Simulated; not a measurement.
TiAu:

```xyz
4
Lattice="4.6151 0.0000 0.0000 0.0000 2.9552 0.0000 0.0000 0.0000 4.9475" Properties=species:S:1:pos:R:3 pbc="T T T"
Au    3.4613    1.4776    3.3440
Au    1.1538    1.4776    1.6035
Ti    3.4613    0.0000    0.8896
Ti    1.1538    0.0000    4.0579
```

The cell is a database's computed one.

- Program: an electronic-structure code
- Task: relaxation of cell and atoms
- Functional: r2SCAN
- Potentials or basis: built-in PAW
- Cutoff: 500 eV (not typed: the program's choice for these potentials)
- k mesh: 6 × 9 × 6
- Occupations: fermi-dirac, width 0.05 eV
- Spin: no spin polarisation

At the start: volume 16.87 Å³/atom.

**Question.** How do energy, volume and symmetry change on relaxing?

**Answer.** It ends after 5 steps and the volume is 16.64 Å³/atom (-1.4 %); space group Pmma (No. 51, to 0.05 Å).

The path:
```
step  energy change (eV)  largest force (eV/Å)  volume (Å³)
   1              0.0000                0.3613        67.48
   2             -0.0463                0.0631        66.75
   3             -0.0477                0.0113        66.46
   4             -0.0478                0.0026        66.54
   5             -0.0474                0.0025        66.54
```

Final structure:
```cif
data_structure
_symmetry_space_group_name_H-M 'P 1'
_symmetry_Int_Tables_number 1
_cell_length_a 4.6696
_cell_length_b 2.8889
_cell_length_c 4.9328
_cell_angle_alpha 90.000
_cell_angle_beta 90.000
_cell_angle_gamma 90.000
_cell_volume 66.54
loop_
_atom_site_label
_atom_site_type_symbol
_atom_site_fract_x
_atom_site_fract_y
_atom_site_fract_z
_atom_site_occupancy
Au1 Au 0.75000 0.50000 0.68360 1
Au2 Au 0.25000 0.50000 0.31640 1
Ti1 Ti 0.75000 0.00000 0.19151 1
Ti2 Ti 0.25000 0.00000 0.80849 1
```

Caveat: the plane-wave basis is chosen anew once the cell has moved, so the energies of steps on either side of that aren't comparable; the PAW data sets come from PBE, with cores solved anew for the run's functional, which leaves a small shift of forces and pressure.

The r2SCAN cell relaxation behind this (4 atoms in its input) took 89 s of wall time on 2 threads of Arm Neoverse V2, with a peak memory of 0.65 GiB. Command: `dft run input.yaml --threads 2 --pin off --max-ram 5632MiB --backend cpu --events-out ev --progress --plain --runs-dir out`. The host was shared, so the time is rough. The program was a development build.
